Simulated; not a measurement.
Ca in place of Mg: MgO and CaO

All numbers below come from DFT PBE, scalar-relativistic, plane waves, PAW. All cells share a 420 eV cutoff and Γ-centred k meshes spaced at most about 0.3 Å⁻¹ (2π included). No spin polarisation.

Energies over the elements count from the elements' standard structures at the same level (O₂ as a molecule), with no fitted energy shifts.

MgO in the caesium chloride type (Pm-3m (No. 221); invented) has a = 2.660 Å, 9.41 Å³/atom, shortest distance 2.30 Å (Mg–O), formation energy -1.933 eV/atom, a gap of 2.27 eV on its mesh:

```xyz
2
Lattice="2.6597 0.0000 0.0000 0.0000 2.6597 0.0000 0.0000 0.0000 2.6597" Properties=species:S:1:pos:R:3 pbc="T T T"
Mg    0.0000    0.0000    0.0000
O     1.3298    1.3298    1.3298
```

Q: The element Ca takes the place of Mg, and the cell is relaxed in the same type. What changes?

A: CaO (invented) has a = 2.934 Å, 12.63 Å³/atom, shortest distance 2.54 Å (Ca–O), formation energy -2.456 eV/atom, a gap of 2.78 eV on its mesh. The volume per atom changes by +34.2 % and the formation energy by -0.522 eV/atom (from unrounded values). The gap widens by 0.51 eV. The covalent radius goes from 1.41 Å (Mg) to 1.76 Å (Ca), a change of +0.35 Å, and the nearest contact of that site goes from 2.30 Å (Mg–O) to 2.54 Å (Ca–O); the electronegativity goes from 1.31 to 1.00. The lowest form of MgO computed here is another, rock salt type, Fm-3m (Materials Project, matches COD), 0.75 eV/atom lower. The lowest form of CaO computed here is another, rock salt type, Fm-3m (COD), 0.49 eV/atom lower.

```cif
data_structure
_symmetry_space_group_name_H-M 'Pm-3m'
_symmetry_Int_Tables_number 221
_cell_length_a 2.9339
_cell_length_b 2.9339
_cell_length_c 2.9339
_cell_angle_alpha 90.000
_cell_angle_beta 90.000
_cell_angle_gamma 90.000
_cell_volume 25.25
loop_
_atom_site_label
_atom_site_type_symbol
_atom_site_symmetry_multiplicity
_atom_site_Wyckoff_symbol
_atom_site_fract_x
_atom_site_fract_y
_atom_site_fract_z
_atom_site_occupancy
Ca1 Ca 1 b 0.50000 0.50000 0.50000 1
O1 O 1 a 0.00000 0.00000 0.00000 1
```

Kohn–Sham gaps at this level usually fall short of measured ones. Imaginary modes, an unstable elastic tensor or a fall on shaking show saddle points in MgO (caesium chloride type, Pm-3m). A cell with a lower form of its own composition isn't stable at this level. Some types were kept out of the candidates beforehand, so the set may lack a known form.
